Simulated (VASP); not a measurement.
The system is SnAu.

```
Sn Au
1.0
     4.36103    0.00000    0.00000
    -2.18051    3.77676    0.00000
     0.00000    0.00000    5.59400
Sn Au
2 2
Cartesian
  2.1805 1.2589 4.1955
  0.0000 2.5178 1.3985
  0.0000 0.0000 2.7970
  0.0000 0.0000 0.0000
```

The cell is a database's computed one.

| Item | Value |
| --- | --- |
| Program | VASP 6.6.1 |
| Task | relaxation of cell and atoms |
| Functional | PBEsol |
| Potentials or basis | VASP PAW PBE potentials, release 64 (Sn_d, Au) |
| Cutoff | 600 eV |
| k mesh | 12 × 12 × 8 |
| Occupations | gaussian, width 0.1 eV |
| Spin | no spin polarisation |

At the start: pressure -1.7 GPa; volume 23.03 Å³/atom.

Problem. How do energy, volume and symmetry change on relaxing?

Solution. Over 3 steps the energy falls by 2.6 meV/atom and the volume is 22.57 Å³/atom (-2.0 %); space group P6_3/mmc (No. 194, to 0.05 Å).

The path:
```csv
step,energy change (eV),largest force (eV/Å),pressure (GPa),volume (Å³)
1,0.0000,0.0000,-1.73,92.14
2,-0.0037,0.0000,1.50,88.86
3,-0.0103,0.0000,-0.01,90.29
```

Final structure:
```cif
data_structure
_symmetry_space_group_name_H-M 'P 1'
_symmetry_Int_Tables_number 1
_cell_length_a 4.3333
_cell_length_b 4.3333
_cell_length_c 5.5521
_cell_angle_alpha 90.000
_cell_angle_beta 90.000
_cell_angle_gamma 120.000
_cell_volume 90.29
loop_
_atom_site_label
_atom_site_type_symbol
_atom_site_fract_x
_atom_site_fract_y
_atom_site_fract_z
_atom_site_occupancy
Sn1 Sn 0.66667 0.33333 0.75000 1
Sn2 Sn 0.33333 0.66667 0.25000 1
Au1 Au 0.00000 0.00000 0.50000 1
Au2 Au 0.00000 0.00000 0.00000 1
```

Caveat: the PAW data sets were made with another functional, which shifts forces and pressure a little.

Time and hardware: the PBEsol cell relaxation behind this (4 atoms in its input) took 6.3 min of wall time on one MPI rank of Intel Xeon Platinum 8488C (Sapphire Rapids). Command: `mpirun -np 1 vasp_std > vasp.out`. The host was shared with other jobs.
